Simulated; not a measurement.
# SiO$_{2}$: energy along a strain

SiO$_{2}$, R32, a = 7.924 Å, c = 7.819 Å. This isn't the usual stable structure of the compound. The program: LDA, PAW, 420 eV, Γ-centred 6×6×6 mesh on 9 atoms, Gaussian smearing 0.05 eV; no spin polarisation. Cell vectors (Å): 3.962 2.288 2.606; -3.962 2.288 2.606; 0.000 -4.575 2.606. The cell is strained by x per cent times the pattern (0 1 0 0 0 0) in the order xx yy zz yz xz xy (engineering shears), with fractional coordinates held. y is the free energy over the start, V0 = 15.749 Å³/atom.

| x (%) | y (meV/atom) |
| --- | --- |
| -4.00 | 26.06 |
| -3.00 | 14.36 |
| -2.00 | 6.28 |
| -1.00 | ? |
| 0.00 | 0.00 |
| 1.00 | 1.52 |
| 2.00 | 5.82 |
| 3.00 | 12.79 |
| 3.50 | 17.22 |
| 4.00 | 22.23 |

**Question.** Fit y = c2 x² + c3 x³ to the other rows, get the stiffness along the pattern, and predict the missing energy.

**Answer.** Least squares on the rows shown. y = 1.5092 x² − 0.029744 x³. The clamped-ion stiffness p·C·p = 2 × 15.09 eV × 160.2 / 15.749 Å³ = 307 GPa, which is C22 in these axes. At x = -1.00 the fit asked for gives 1.54 meV/atom. The run gave 1.54 meV/atom, the same to the digits shown.

Timing: 10 of the runs behind this (LDA single point; inputs of 9 atoms) needed 7.4 to 21 s of wall time each (median 15 s), on 2 threads of Intel Xeon Platinum 8259CL (Skylake/Cascade Lake). The hosts were shared, and the program was a development build.
